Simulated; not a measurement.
Runs of the program on FeP. Symmetry: Pnma, No. 62, orthorhombic system. Conventional cell: a = 5.187 Å, b = 3.093 Å, c = 5.793 Å, α = 90.00°, β = 90.00°, γ = 90.00°. Fe (site symmetry m) is surrounded by 6 P at 2.26 to 2.35 Å. P (site symmetry m) has 6 Fe at 2.26 to 2.35 Å as nearest neighbours.

| fixed moment (μB) | pressure (GPa) | moment (μB) | largest force (eV/Å) |
| --- | --- | --- | --- |
| 18.0 | 69.2 | 18.00 | 0.85 |
| 12.0 | 32.4 | 12.00 | 0.83 |
| 9.0 | (a) | 9.00 | 0.70 |
| 24.0 | 105.1 | 24.00 | 1.30 |
| 15.0 | 50.1 | 15.00 | 0.84 |

Alike in all rows: task single point; level PBE; potentials or basis built-in PAW; spin collinear, ferromagnetic start; cell as given; k mesh 5 × 7 × 4; cutoff (eV) 420; smearing fermi-dirac 0.05 eV.

Problem. Estimate the missing entries.

Solution. (a) 16.8.

Caveats: the total moment is fixed, so each spin has its own Fermi level; only a ferromagnetic start was run, and an antiferromagnetic order may lie lower in energy; the thresholds are loose for stress; the pressure on the cell as given is tens of GPa (some runs); forces of over 1 eV/Å show positions far from the minimum, so gaps and moduli don't describe the material at rest (some runs).

Run times: 5 timed runs behind this (PBE single point; inputs of 8 atoms) took 6.9 to 11 s of wall time each (median 7.5 s), on 4 threads of Arm Neoverse V2. Launch command: `dft run input.yaml --threads 4 --pin off --max-ram 11264MiB --backend cpu --events-out ev --progress --plain --runs-dir out`. The hosts were shared with other jobs. The program was a development build.
